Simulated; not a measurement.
Level of theory: DFT PBE, scalar-relativistic, plane waves, PAW. Settings: cutoff 420 eV, Γ-centred meshes spaced at most about 0.3 Å⁻¹, and about 0.25 Å⁻¹ or finer for metals (2π included), Gaussian smearing. No spin polarisation in the final relaxations.

These are static total energies at zero pressure.

Two relaxed structures of CdS₂:

A.

Space group Cmcm (No. 63). a = 4.354 Å, b = 8.123 Å, c = 7.932 Å, α = 90.00°, β = 90.00°, γ = 90.00°
```csv
atom,site,symmetry,x,y,z
Cd,4c,m2m,0.0000,0.2885,0.7500
S,4b,2/m..,0.5000,0.0000,0.5000
S,4c,m2m,0.5000,0.4878,0.7500
```

B.

Space group R-3m:H (No. 166). a = 6.844 Å, b = 6.844 Å, c = 9.272 Å, α = 90.00°, β = 90.00°, γ = 120.00°
```tsv
atom	site	symmetry	x	y	z
Cd	6c	3m	0.3333	0.6667	0.5216
S	9e	.2/m	0.1667	0.3333	0.3333
S	3b	-3m	0.3333	0.6667	0.1667
```

Question: Which would you expect to be lower, and how large is the difference?

Answer: B is lower, by 16 meV/atom. A has space group Cmcm (No. 63), 23.4 Å³/atom and no gap on its mesh; B has space group R-3m (No. 166), 20.9 Å³/atom and no gap. Counting S atoms around Cd (those within 1.25 times the shortest such distance or 1.15 times the sum of covalent radii; a plus sign parts nearer from farther groups), A has Cd 5 and B has Cd 3+1. The denser one is the lower, and pressure would at first widen the difference. Even the lower one lies +0.18 eV/atom against the reference forms of the elements (uncorrected), so neither is stable at this level. In A, Cd has 1 S at 2.44 Å and 4 S at 2.62–2.71 Å; S on a site of symmetry 2/m has 2 Cd at 2.62 Å and 4 S at 2.95 Å; S on a site of symmetry m2m is surrounded by 1 Cd at 2.44 Å, 2 Cd at 2.71 Å and 4 S at 2.95 Å. In B, Cd has 3 S at 2.64 Å, 1 Cd at 2.69 Å and 1 S at 3.29 Å; S on a site of symmetry 2/m has 2 S at 2.51 Å and 2 Cd at 2.64 Å; S on a site of symmetry -3m has 6 S at 2.51 Å. Both come from invented guesses. A third cell relaxed alike, in Pa-3 (a Materials Project cell), lies 0.52 eV/atom below the lower of the two.

Cells relaxed within their symmetry can be saddle points.

Time and hardware: 3 of the runs behind this (PBE cell relaxation; inputs of 6 to 12 atoms) took 66 s to 4.8 min of wall time each, on one thread of Intel Xeon at 2.7 GHz. Launch command: `dft run input.yaml --threads 1 --pin off --max-ram 2560MiB --backend cpu --events-out ev --progress --plain --runs-dir out`. The hosts were shared, and the program was a development build.
